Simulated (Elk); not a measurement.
**Core holes on Ti in TiPt**

```
Ti Pt
1.0
     0.00000    3.19200    3.19200
     3.19200    0.00000    3.19200
     3.19200    3.19200    0.00000
Ti Pt
2 2
Direct
  0.25000 0.25000 0.25000
  0.75000 0.75000 0.75000
  0.00000 0.00000 0.00000
  0.50000 0.50000 0.50000
```

The cell is entry 1523470 of the Crystallography Open Database, unrelaxed.

All numbers are PBEsol results (scalar-relativistic) from Elk 11.2.3 (with local patches), with a Γ-centred 7×7×7 k mesh, Fermi–Dirac smearing of 0.082 eV, R·Kmax = 7, lmax = 8, sphere radii Ti 2.29, Pt 2.67 bohr, no spin polarisation. Methods: all-electron APW+lo with Dirac cores.

Spin–orbit coupling is left out of the bands (the Dirac cores keep it), which matters for the heavy atoms. Elk's basis wasn't converged run by run.

Part or all of an electron is taken from a core state of atom 1 (Ti) and put into the lowest empty bands, so the cell stays neutral. The hole repeats at 4.5 Å and is shared by both spins, which makes its energy higher than that of a spin-polarised hole, most of all for deep s shells.


```csv
hole,ground-state level below the Fermi level (eV),ΔE per electron (eV),level below the new Fermi level (eV),valence charge drawn into the sphere (e)
0.50 in 2s,531.42,538.17,544.79,0.604
1.00 in 2s,531.42,544.67,557.47,?
```

(1) What belongs in the row "1.00 in 2s", column "valence charge drawn into the sphere (e)"?

(2) Which two entries should agree by Slater's transition-state argument, and do they?

Answers

(1) 1.222.

(2) The level at half a hole and the energy of the whole hole: 544.79 against 544.67 eV, a difference of 0.12 eV. The whole hole costs 13.2 eV more than the depth of the ground-state level.

Timing: 3 timed runs behind this (inputs of 4 atoms) needed 47 to 50 s of wall time each, on one thread of Intel Xeon Platinum 8488C (Sapphire Rapids). Launch command: `OMP_NUM_THREADS=1 elk`. The hosts were shared with other jobs.
